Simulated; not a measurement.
Input of a run:

input.yaml

```yaml
crystal:
  lattice:
    - [0.0, 2.8385, 2.8385]
    - [2.8385, 0.0, 2.8385]
    - [2.8385, 2.8385, 0.0]
  atoms:
    - { symbol: Yb, position: [0.502617, 0.504053, 0.491639], spin: 1.0 }
    - { symbol: S, position: [0.014415, -0.007734, -0.005833] }
hamiltonian:
  xc: pbesol
  pseudopotentials: { kind: paw }
magnetization:
  spin_polarized: true
kpoints:
  mp_grid: { grid: [8, 8, 8] }
scf:
  occupations: { method: fermi_dirac, width: 0.05 }
output:
  forces: true
  stress: true
  eigenvalues: true
```

Potentials or basis: built-in PAW.

The run is started by

```sh
$ dft run input.yaml --threads 2 --pin off --max-ram 5632MiB --backend cpu --events-out ev --progress --plain --runs-dir out
```

Task: Estimate the absolute moment.

Result: 0.00 μB per cell.

Task: What does it give for the net moment?

Result: 0.00 μB per cell.

Stress tensor (GPa, compression positive):
```
-6.24  0.01  0.00
 0.01 -6.16  0.00
 0.00  0.00 -6.29
```

Caveat: spin-orbit coupling is left out, which moves the levels of the heavy elements; without U or exact exchange the f levels are misplaced, which can shift volumes; the PAW data sets come from PBE, with cores solved anew for the run's functional, which leaves a small shift of forces and pressure; the starting moments weren't kept. The state reached can hang on the start; a lower one may exist.
